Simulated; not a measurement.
**Stress against strain in Sr2NCl**

```
CELL_PARAMETERS angstrom
1.94430 1.12254 6.96590
-1.94430 1.12254 6.96590
0.00000 -2.24508 6.96590
ATOMIC_POSITIONS crystal
Sr 0.23080 0.23080 0.23080
Sr 0.76920 0.76920 0.76920
N 0.50000 0.50000 0.50000
Cl 0.00000 0.00000 0.00000
```

Atom numbers follow the list: Sr1, Sr2, N3, Cl4.

The conventional cell has a = 3.889 Å, b = 3.889 Å, c = 20.898 Å, α = 90.00°, β = 90.00°, γ = 120.00°. Sr (atom 1) has 3 N at 2.61 Å as nearest neighbours. N (atom 3) has 6 Sr at 2.61 Å as nearest neighbours. Cl (atom 4) has 6 Sr at 3.10 Å as nearest neighbours.

The cell is COD entry 1528370, as deposited and not checked against the literature; nothing was relaxed.

Computed with DFT, PBEsol, all-electron LAPW, scalar-relativistic.

Sampling and basis: a Γ-centred 9×9×9 k mesh, Fermi–Dirac smearing of 0.02 eV, basis error target 1 meV/atom, no spin polarisation.

The strain is applied along the Cartesian axes of the cell as listed (γ is the engineering shear, twice εxy = εyz = εzx). Fractional coordinates are held (clamped ions).

σ is the change of stress from the unstrained cell, whose pressure is -1.21 GPa (positive in compression); in σ tension is positive, so slopes are stress–strain coefficients at that pressure.

Only quantities that a quadratic follows smoothly over the whole series are listed; rougher ones are left out.

| γ | σxy (GPa) | σyz (GPa) |
| --- | --- | --- |
| -0.0200 | -0.79 | -0.80 |
| 0.0000 | 0.00 | 0.00 |
| 0.0100 | 0.36 | 0.37 |
| 0.0200 | 0.70 | 0.74 |

**Question.** Fit the series and read off the stiffness at zero strain.

**Answer.** Least-squares fits y = p0 + p1 x + p2 x² to the rows give σxy (GPa): p1 = 37.2, p2 = -110; σyz (GPa): p1 = 38.4, p2 = -68.

**Question.** One run, at γ = -0.0100, is withheld. Predict its row.

**Answer.** The fits give -0.38, -0.39; the run gave -0.38, -0.39.

Run times: 5 timed runs behind this (inputs of 4 atoms) took 1.9 to 5.1 min of wall time each (median 4.8 min), on one thread of Arm Neoverse V1. Launch command: `dft run input.yaml --threads 1 --pin off --max-ram 4096MiB --backend cpu --events-out ev --progress --plain --runs-dir out`. The hosts were shared, so the times are rough. The program was a development build.
